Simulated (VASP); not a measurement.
# Sr2HN (R-3m) in VASP: settings compared, part 2 of 2

VASP 6.6.1.

## (4) Single point, PBE

Input file INCAR:

```
  PREC = Accurate
  ENCUT = 450
  EDIFF = 1E-6
  ISMEAR = 0
  SIGMA = 0.02
  LREAL = False
  LASPH = True
  NELM = 100
  ALGO = Fast
  ISIF = 2
  LWAVE = False
  LCHARG = False
  GGA = PE
  NBANDS = 21
```

Input file KPOINTS:

```
regular mesh
0
Gamma
  4 4 4
```

Input file POSCAR:

```
Sr2HN
1.0
    1.9067488437      1.1008619582      6.3022610000
   -1.9067488437      1.1008619582      6.3022610000
    0.0000000000     -2.2017239164      6.3022610000
Sr N H
2 1 1
Direct
    0.2387441200      0.2387441200      0.2387441200
    0.7612558800      0.7612558800      0.7612558800
    0.5000000000      0.5000000000      0.5000000000
    0.0000000000      0.0000000000      0.0000000000
```

Potentials or basis: VASP PAW PBE potentials, release 64 (Sr_sv_GW, N_GW, H_GW).

Command:

```bash
$ cat potpaw_PBE.64/Sr_sv_GW/POTCAR potpaw_PBE.64/N_GW/POTCAR potpaw_PBE.64/H_GW/POTCAR > POTCAR
$ mpirun -np 1 vasp_std > vasp.out
```

Wall time 82 s (1 thread of Intel Xeon Platinum 8259CL at 2.50GHz (Skylake/Cascade Lake), shared host); peak memory 0.34 GiB.

Results (log left out):

* Free energy: -26.9188 eV
* Largest force: 0.018 eV/Å
* Band gap on the k mesh: 1.82 eV, direct

Forces on the atoms (eV/Å):
```
Sr   0.000  0.000  0.018
Sr   0.000  0.000 -0.018
N    0.000  0.000  0.000
H    0.000  0.000  0.000
```

Levels at points of the mesh, in eV from the valence-band top:
| k point | band 9 | band 10 | band 11 | band 12 | band 13 | band 14 | band 15 | band 16 | band 17 | band 18 |
| --- | --- | --- | --- | --- | --- | --- | --- | --- | --- | --- |
| (0.00, 0.00, 0.00) | -10.48 | -3.52 | -1.50 | -0.20 | -0.20 | 4.38 | 4.64 | 4.71 | 4.71 | 5.20 |
| (0.50, 0.00, 0.00) | -10.26 | -2.66 | -0.86 | -0.08 | 0.00 | 1.82 | 2.88 | 4.69 | 5.52 | 5.63 |
| (0.50, 0.50, 0.00) | -10.28 | -2.57 | -1.30 | -0.05 | -0.05 | 2.15 | 2.66 | 4.67 | 5.66 | 6.72 |
| (0.50, 0.50, 0.50) | -10.41 | -3.75 | -0.64 | -0.17 | -0.17 | 2.20 | 4.77 | 4.90 | 4.90 | 5.37 |

Caveat: the k mesh is coarse (spacing up to 0.48 Å⁻¹), so the values aren't converged; the cutoff is under 1.25 times the usual one of these potentials, so pressure, stress and relaxed cells hold a basis-set (Pulay) error.

## (5) Single point, PBE

Input file INCAR:

```
SYSTEM = Sr2HN
PREC     = Accurate       ! precision mode
ENCUT    = 450            ! plane-wave cutoff, eV
EDIFF    = 1E-6           ! SCF threshold, eV
ISMEAR   = 0              ! smearing method
SIGMA    = 0.02           ! smearing width, eV
LREAL    = .False.        ! projectors in reciprocal space
LASPH    = .True.         ! aspherical terms in the spheres
NELM     = 60             ! most SCF steps
ALGO     = Normal         ! electronic algorithm
ISIF     = 2              ! what is computed and relaxed
LWAVE    = .False.        ! write WAVECAR
LCHARG   = .False.        ! write CHGCAR
GGA      = PE             ! functional
NBANDS   = 21             ! bands
```

Input file KPOINTS:

```
regular mesh
0
Gamma
  4 4 4
  0 0 0
```

POSCAR is that of step 4.

Command:

```bash
$ cat potpaw_PBE.64/Sr_sv_GW/POTCAR potpaw_PBE.64/N_GW/POTCAR potpaw_PBE.64/H_GW/POTCAR > POTCAR
$ mpirun -np 1 vasp_std > vasp.out
```

It took 38 s on 1 thread of AMD EPYC 9R45 (Zen 5), shared host; peak memory 0.31 GiB.

Results (log left out):

| Quantity | Value |
| --- | --- |
| Free energy | -26.9188 eV |
| Largest force | 0.020 eV/Å |
| Band gap on the k mesh | 1.82 eV, direct |

Forces on the atoms (eV/Å):
```
Sr   0.000  0.000  0.020
Sr   0.000  0.000 -0.020
N    0.000  0.000  0.000
H    0.000  0.000  0.000
```

Levels at points of the mesh, in eV from the valence-band top:
```tsv
k point	band 10	band 11	band 12	band 13	band 14	band 15	band 16	band 17
(0.00, 0.00, 0.00)	-3.53	-1.50	-0.20	-0.20	4.38	4.63	4.70	4.70
(0.50, 0.00, 0.00)	-2.66	-0.86	-0.08	0.00	1.82	2.88	4.69	5.52
(0.50, 0.50, 0.00)	-2.57	-1.30	-0.05	-0.05	2.15	2.65	4.67	5.66
(0.50, 0.50, 0.50)	-3.75	-0.64	-0.17	-0.17	2.20	4.77	4.90	4.90
```

Caveat: the k mesh is coarse (spacing up to 0.48 Å⁻¹), so the values aren't converged; the cutoff is under 1.25 times the usual one of these potentials, so pressure, stress and relaxed cells hold a basis-set (Pulay) error.

## (6) Single point, PBE

Input file INCAR:

```
SYSTEM = Sr2HN
PREC = Accurate ; ENCUT = 450
EDIFF = 1E-7 ; ISMEAR = 0
SIGMA = 0.02 ; LREAL = .False.
LASPH = .True. ; NELM = 60
ALGO = Fast ; ISIF = 2
LWAVE = .False. ; LCHARG = .False.
GGA = PE
```

KPOINTS is that of step 5.

POSCAR is that of step 5.

Potentials or basis: VASP PAW PBE potentials, release 64 (Sr_sv_GW, N_GW, H_GW).

Command:

```bash
$ cat potpaw_PBE.64/Sr_sv_GW/POTCAR potpaw_PBE.64/N_GW/POTCAR potpaw_PBE.64/H_GW/POTCAR > POTCAR
$ mpirun -np 1 vasp_std > vasp.out
```

OUTCAR:

```text
SYSTEM = Sr2HN
   PREC = Accurate
   ENCUT = 450
   EDIFF = 1E-7
   ISMEAR = 0
   LREAL = .False.
   LASPH = .True.
   NELM = 60
   ISIF = 2
   GGA = PE

 ion  position               nearest neighbor table
   1  0.239  0.239  0.239-   3 2.59   3 2.59   3 2.59   2 3.50   2 3.50   2 3.50
   2  0.761  0.761  0.761-   3 2.59   3 2.59   3 2.59   1 3.50   1 3.50   1 3.50
   3  0.500  0.500  0.500-   1 2.59   1 2.59   2 2.59   2 2.59   1 2.59   2 2.59
   4  0.000  0.000  0.000-

  LATTYP: Found a trigonal (rhomboedric) cell.
 ALAT       =     6.6757832436
 COS(alpha) =     0.8368404402

  Lattice vectors:

 A1 = (   1.9067488437,   1.1008619582,   6.3022610000)
 A2 = (  -1.9067488437,   1.1008619582,   6.3022610000)
 A3 = (   0.0000000000,  -2.2017239164,   6.3022610000)

Analysis of symmetry for initial positions (statically):
=====================================================================
 Subroutine PRICEL returns:
 Original cell was already a primitive cell.

 Routine SETGRP: Setting up the symmetry group for a
 trigonal (rhombohedral) supercell.

 Subroutine GETGRP returns: Found 12 space group operations
[... 162 lines left out ...]
 val. band max:        3.1295013203   @ k =   0.5000  -0.0000   0.0000
 cond. band min:       4.9474052813   @ k =   0.5000  -0.0000   0.0000
 fundamental gap:      1.8179039610
 Fermi energy:         3.2360716229

 k-point     1 :       0.0000    0.0000    0.0000
  band No.  band energies     occupation
      1     -30.6501      2.00000
      2     -30.5498      2.00000
      3     -13.3276      2.00000
      4     -12.4796      2.00000
      5     -12.4796      2.00000
      6     -12.4242      2.00000
[... 237 lines left out ...]
      4     -12.6059      2.00000
      5     -12.4675      2.00000
      6     -12.4675      2.00000
[... 9 lines left out ...]
     16       8.0327      0.00000
     17       8.0419      0.00000

------------------------ aborting loop because EDIFF is reached ----------------------------------------

  FORCE on cell =-STRESS in cart. coord.  units (eV):
  Direction    XX          YY          ZZ          XY          YZ          ZX
  --------------------------------------------------------------------------------------
  -------------------------------------------------------------------------------------
  Total       -0.1204468     -0.1204468     -0.0394816      0.0000000     -0.0000000      0.0000000
  in kB       -2.4312632     -2.4312632     -0.7969502      0.0000000     -0.0000000      0.0000000
  external PRESSURE =      -1.8864922 kB  Pullay stress =       0.0000000 kB

 VOLUME and BASIS-vectors are now :
 -----------------------------------------------------------------------------
  energy-cutoff  :      450.00
  volume of cell :       79.37
      direct lattice vectors                 reciprocal lattice vectors
     1.906748844  1.100861958  6.302261000     0.262226460  0.151396517  0.052891071
    -1.906748844  1.100861958  6.302261000    -0.262226460  0.151396517  0.052891071
     0.000000000 -2.201723916  6.302261000     0.000000000 -0.302793035  0.052891071

 POSITION                                       TOTAL-FORCE (eV/Angst)
 -----------------------------------------------------------------------------------
      0.00000      0.00000      4.51388         0.000000      0.000000      0.019825
      0.00000      0.00000     14.39290         0.000000     -0.000000     -0.019825
      0.00000      0.00000      9.45339        -0.000000      0.000000      0.000000
      0.00000      0.00000      0.00000         0.000000      0.000000      0.000000
 -----------------------------------------------------------------------------------
    total drift:                                0.000000     -0.000000      0.000000

  FREE ENERGIE OF THE ION-ELECTRON SYSTEM (eV)
  ---------------------------------------------------
  free  energy   TOTEN  =       -26.9187967307 eV

  energy  without entropy=      -26.9187967307  energy(sigma->0) =      -26.91879673
```

stdout:

```text
POSCAR found type information on POSCAR SrN H
 POSCAR found :  3 types and       4 ions
 scaLAPACK will be used
 LDA part: xc-table for (Slater+PW92), standard interpolation
 POSCAR, INCAR and KPOINTS ok, starting setup
 FFT: planning ... GRIDC
 FFT: planning ... GRID_SOFT
 FFT: planning ... GRID
 WAVECAR not read
 entering main loop
```

Wall time 1.8 min (1 thread of Intel Xeon Platinum 8488C (Sapphire Rapids), shared host); peak memory 0.35 GiB.

Results:

```yaml
Free_energy: -26.9188 eV
Largest_force: 0.020 eV/Å
Band_gap_on_the_k_mesh: 1.82 eV, direct
```

Forces in eV/Å, atoms in the order of the input:
```
Sr   0.000  0.000  0.020
Sr   0.000  0.000 -0.020
N    0.000  0.000  0.000
H    0.000  0.000  0.000
```

Levels at points of the mesh, in eV from the valence-band top:
| k point | band 10 | band 11 | band 12 | band 13 | band 14 | band 15 | band 16 | band 17 |
| --- | --- | --- | --- | --- | --- | --- | --- | --- |
| (0.00, 0.00, 0.00) | -3.53 | -1.50 | -0.20 | -0.20 | 4.38 | 4.65 | 4.71 | 4.71 |
| (0.50, 0.00, 0.00) | -2.66 | -0.86 | -0.08 | 0.00 | 1.82 | 2.88 | 4.69 | 5.52 |
| (0.50, 0.50, 0.00) | -2.57 | -1.30 | -0.05 | -0.05 | 2.15 | 2.65 | 4.67 | 5.66 |
| (0.50, 0.50, 0.50) | -3.75 | -0.64 | -0.17 | -0.17 | 2.20 | 4.77 | 4.90 | 4.91 |

Caveat: the k mesh is coarse (spacing up to 0.48 Å⁻¹), so the values aren't converged; the cutoff is under 1.25 times the usual one of these potentials, so pressure, stress and relaxed cells hold a basis-set (Pulay) error. Expect the measured gap to be larger: semilocal functionals such as PBE lack the derivative discontinuity.

## (7) For comparison

An earlier run on the cell as given: functional PBE; potentials or basis VASP PAW PBE potentials, release 64 (Sr_sv, N, H); cutoff 520 eV; k mesh 8 × 8 × 8; occupations fermi-dirac, width 0.05 eV; no spin polarisation.

- Pressure: 0.7 GPa
- Largest force: 0.063 eV/Å
- Band gap on the k mesh: 1.82 eV, direct

## (8) The runs side by side

| level | potentials or basis | k mesh | cutoff (eV) | smearing | mesh quality | gap on the mesh (eV) | pressure (GPa) | largest force (eV/Å) |
| --- | --- | --- | --- | --- | --- | --- | --- | --- |
| LDA | VASP PAW LDA potentials, release 64 (Sr_sv_GW, N_GW, H_GW) | 8 × 8 × 8 | 550 | gaussian 0.05 eV | not flagged | 1.72 | -3.7 | 0.24 |
| PBE | VASP PAW PBE potentials, release 64 (Sr_sv_GW, N_GW, H_GW) | 4 × 4 × 4 | 450 | gaussian 0.02 eV | coarse | 1.82 | - | 0.02 |
| PBE | VASP PAW PBE potentials, release 64 (Sr_sv, N, H) | 8 × 8 × 8 | 520 | fermi-dirac 0.05 eV | not flagged | 1.82 | 0.7 | 0.06 |

Alike in all rows: task single point; no spin polarisation; cell as given.

Caveats: some runs use coarse meshes; the cutoff is under 1.25 times the usual one of these potentials, so pressure, stress and relaxed cells hold a basis-set (Pulay) error (some runs).

Absolute energies hang on the potentials; compare differences alone.
